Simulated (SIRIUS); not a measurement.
MoPt:

```xyz
2
Lattice="2.8215 0.0000 0.0000 -1.4107 2.4435 0.0000 0.0000 0.0000 4.5271" Properties=species:S:1:pos:R:3 pbc="T T T"
Pt    0.0000    1.6290    2.2635
Mo    1.4107    0.8145    0.0000
```

The cell comes from a database or a generator and needn't be the stable form of this composition.

```yaml
Program: SIRIUS 7.12.0
Task: single point
Functional: PBEsol
Potentials_or_basis: PseudoDojo 0.4.1 PBEsol standard (scalar relativistic)
Cutoff: 1152 eV
Density_cutoff: 4606 eV
k_mesh: 11 × 11 × 6
Occupations: fermi-dirac, width 0.05 eV
Spin: no spin polarisation
```

On this cell: pressure -11.0 GPa; largest force under 0.003 eV/Å; band gap on the k mesh none (metal or under the smearing width).

The same run follows on a disturbed copy (atoms moved at random, drawn with an rms of 0.05 Å):

```
CELL_PARAMETERS angstrom
2.82147 0.00000 0.00000
-1.41074 2.44347 0.00000
0.00000 0.00000 4.52709
ATOMIC_POSITIONS crystal
Pt 0.34047 0.67030 0.50350
Mo 0.67742 0.33100 0.01314
```

Q: What changes?

A: The energy (extrapolated to zero smearing) moves by +5.0 meV/atom; pressure -10.7 GPa; largest force 0.413 eV/Å; band gap on the k mesh none (metal or under the smearing width).

Forces on the atoms (eV/Å):
```
Pt   0.092 -0.071  0.397
Mo  -0.092  0.071 -0.397
```

Stress tensor (GPa, compression positive):
```
-11.22   0.23   0.10
  0.23 -10.85  -0.08
  0.10  -0.08  -9.96
```

Run times: of two timed runs behind this (PBEsol single point; inputs of 2 atoms), the shorter took 56 s of wall time and the longer 6 min, on one thread of AMD EPYC 7R13 (Zen 3) or Intel Xeon 6975P-C (Granite Rapids). The hosts were shared with other jobs, which can slow a run.
